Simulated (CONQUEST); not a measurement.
**AlPt under changes of volume**

One of the cells (14.774 Å³/atom); the others are scaled copies at fixed shape and fractional positions:

```
Pt Al
1.0
     3.09155    0.00000    0.00000
     0.00000    3.09155    0.00000
     0.00000    0.00000    3.09155
Pt Al
1 1
Direct
  0.50000 0.50000 0.50000
  0.00000 0.00000 0.00000
```

Measurements of this composition are mostly on another form, of space group No. 198.

```yaml
Program: CONQUEST 1.3
Functional: PBE
Potentials_or_basis: PseudoDojo NC PBE, DZP, grid of 32 × 32 × 32 points
k_mesh: 9 × 9 × 9
Occupations: fermi-dirac, width 0.05 eV
Spin: no spin polarisation
```

```csv
volume (Å³/atom),energy over the lowest point (meV/atom),pressure (GPa)
13.888,45.27,15.4
14.183,21.36,10.6
14.478,6.81,5.5
14.774,0.04,1.9
15.069,0.00,-1.8
15.365,?,?
15.660,18.83,-7.8
```

Q: What does the run at 15.365 Å³/atom give?

A: Energy over the lowest point 6.89 meV/atom; pressure -5.1 GPa.

Worked out: A Birch-Murnaghan fit of order 3 (a polynomial in V^(-2/3)) to the other rows has its minimum at 14.91 Å³/atom with B0 = V·E''(V) = 183 GPa and B' = 4.9. It gives 6.69 meV/atom at 15.365 Å³/atom, against the run's 6.89, and -dE/dV = -5.1 GPa, against -5.1.

Energies are extrapolated to zero smearing.

Caveats: the basis of atomic orbitals isn't converged, which shifts pressures, moduli and gaps.

Run times: 7 timed runs behind this (PBE equation of state) needed 64 to 78 s of wall time each (median 65 s), on one thread of Intel Xeon Platinum 8488C (Sapphire Rapids). Launch command: `OMP_NUM_THREADS=1 Conquest`. The hosts were shared with other jobs.
